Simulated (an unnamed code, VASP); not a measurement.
## Two plane-wave programs on NiO2

File INCAR:

```
SYSTEM = NiO2
ALGO = Fast
EDIFF = 1E-7
ENCUT = 520
GGA = PE
ISIF = 2
ISMEAR = 0
IVDW = 12
LASPH = .True.
LCHARG = .True.
LELF = .True.
LREAL = .False.
LVHAR = .True.
LWAVE = .False.
NBANDS = 18
NELM = 100
PREC = Accurate
SIGMA = 0.02
```

File KPOINTS:

```
k-points
0
Gamma
  12 12 6
  0 0 0
```

The input POSCAR:

```
NiO2
1.0
    2.4366534757     -1.4068195891     -0.0003836301
    2.4366534757      1.4068195891     -0.0003836301
   -1.6073183280      0.0000000000      4.4814566905
Ni O
1 2
Direct
    0.0000000000      0.0000000000      0.0000000000
    0.7359720342      0.7359720342      0.2101184395
    0.2640279658      0.2640279658      0.7898815605
```

Input for the unnamed code:

```yaml
crystal:
  lattice:
    - [2.4366534757, -1.4068195891, -0.0003836301]
    - [2.4366534757, 1.4068195891, -0.0003836301]
    - [-1.607318328, 0.0, 4.4814566905]
  atoms:
    - { symbol: Ni, position: [0.0, 0.0, 0.0] }
    - { symbol: O, position: [0.7359720342, 0.7359720342, 0.2101184395] }
    - { symbol: O, position: [0.2640279658, 0.2640279658, 0.7898815605] }
basis:
  ecutwfc: 420
kpoints:
  mp_grid: { grid: [12, 12, 6] }
  band_path: { path: [VBM, CBM], npoints: 2 }
hamiltonian:
  xc: pbe
  dispersion: d3bj
scf:
  occupations: { method: gaussian, width: 0.02 }
output:
  forces: true
  stress: true
  eigenvalues: true
```

Alike in both runs: task single point; functional PBE; dispersion D3(BJ); k mesh 12 × 12 × 6; occupations gaussian, width 0.02 eV; no spin polarisation.

|  | VASP | unnamed code |
| --- | --- | --- |
| version | VASP 6.6.1 | unnamed code |
| potentials or method | VASP PAW PBE potentials, release 64 (Ni, O) | scalar-relativistic, plane waves, PAW |
| plane-wave cutoff (eV) | 520 | 420 |
| valence electrons in the cell | 22 | 30 |

```csv
,VASP,unnamed code,unnamed code less VASP
gap on the k mesh at the Fermi level (eV),0.92,0.94,+0.028
least direct gap on the mesh (eV),1.12,1.15,+0.030
pressure (GPa),0.7,0.0,-0.70
largest component of the traceless stress (GPa),0.34,0.02,-0.326
rms of the force components (eV/Å),0.033,0.001,-0.0316
```

Atom by atom the forces differ by 0.033 eV/Å (rms over components). The two sets of potentials don't hold the same shells in valence.

A k mesh can miss the band edges. Spin polarisation is off, so any magnetic state and its effect on volume and gap are missing. A hybrid or GW would open this gap; PBE tends to underestimate it.
